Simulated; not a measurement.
MoS2, a slab with vacuum:

```
CELL_PARAMETERS angstrom
3.18454 0.00000 0.00000
-1.59227 2.75789 0.00000
0.00000 0.00000 21.67053
ATOMIC_POSITIONS crystal
Mo 0.33333 0.66667 0.85116
Mo 0.66667 0.33333 0.14884
S 0.66667 0.33333 0.77963
S 0.33333 0.66667 0.07725
S 0.66667 0.33333 0.92275
S 0.33333 0.66667 0.22037
```

Base run:

* Program: an electronic-structure code
* Functional: r2SCAN
* Potentials or basis: all-electron LAPW, scalar-relativistic
* Cutoff: 241 eV (chosen from the basis error)
* Basis error allowed: 0.002 eV/atom
* k mesh: 10 × 10 × 2
* Occupations: fermi-dirac, width 0.05 eV
* Spin: no spin polarisation

Its results: band gap on the k mesh 1.47 eV, indirect (least direct gap 2.00 eV); largest force 0.035 eV/Å.

Q: The run is repeated on the same cell with these changes: functional from r2SCAN to PBEsol. What comes out?

A: Band gap on the k mesh 1.38 eV, indirect (least direct gap 1.89 eV); largest force 0.133 eV/Å.

A k mesh can miss the band edges.

Wall times with 6 atoms in the input: PBEsol band structure, 49 s; r2SCAN band structure, 51 s. They ran on 4 threads of Arm Neoverse V1. Each time covers all that its run computed. The hosts were shared, and the program was a development build.
